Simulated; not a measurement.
Runs of the program on PbS. Symmetry: P-6m2, No. 187, hexagonal system. The conventional cell has a = 4.090 Å, b = 4.090 Å, c = 3.788 Å, α = 90.00°, β = 90.00°, γ = 120.00°. Around Pb (site symmetry -6m2) lie 6 S at 3.03 Å. S (site symmetry -6m2) has 6 Pb at 3.03 Å as nearest neighbours. Measurements of this composition are mostly on another form, of space group No. 225.

```csv
task,level,potentials or basis,k mesh,cutoff (eV),smearing,basis error allowed,mesh quality,gap on the mesh (eV),pressure (GPa),V0 of scaled cells (Å³/atom),B0 (GPa)
single point,PBE0,all-electron PAW datasets made for the crystal,4 × 4 × 4,290,fermi-dirac 0.05 eV,-,coarse,(b),-1.1,-,-
equation of state,r2SCAN,"all-electron LAPW, scalar-relativistic",8 × 8 × 7,-,fermi-dirac 0.05 eV,0.001 eV/atom,not flagged,-,-,26.96,55
equation of state,PBEsol,"all-electron LAPW, scalar-relativistic",8 × 8 × 7,-,fermi-dirac 0.05 eV,0.001 eV/atom,not flagged,-,-,(a),(c)
single point,PBE,"all-electron LAPW, scalar-relativistic",5 × 5 × 4,170,fermi-dirac 0.03 eV,0.001 eV/atom,not flagged,0.15,0.0,-,-
```

Alike in all rows: no spin polarisation; cell as given.

Q: Estimate the missing entries.

A: (a) 25.90; (b) 1.25; (c) 54.

Caveats: some runs use coarse meshes; spin-orbit coupling is left out, which as a rule narrows the gap of such compounds by several tenths of an eV (some runs); the cell was scaled at fixed shape and fractional positions, which overstates the stiffness of a crystal with free parameters, most of all of layers and chains (some runs); an odd mesh through Γ misses points on the zone boundary, where band edges often lie (some runs).

A k mesh can miss the band edges, and the runs leave out spin-orbit coupling on Pb.

The runs don't all hold the same shells in valence.

Wall times with 2 atoms in the input: PBE single point, 11 s; PBE0 single point, 83 s; PBEsol equation of state, 2.1 min; r2SCAN equation of state, 2.4 min. They ran on one thread of Intel Xeon at 2.7 GHz. Each time covers all that its run computed. The hosts were shared, and the program was a development build.
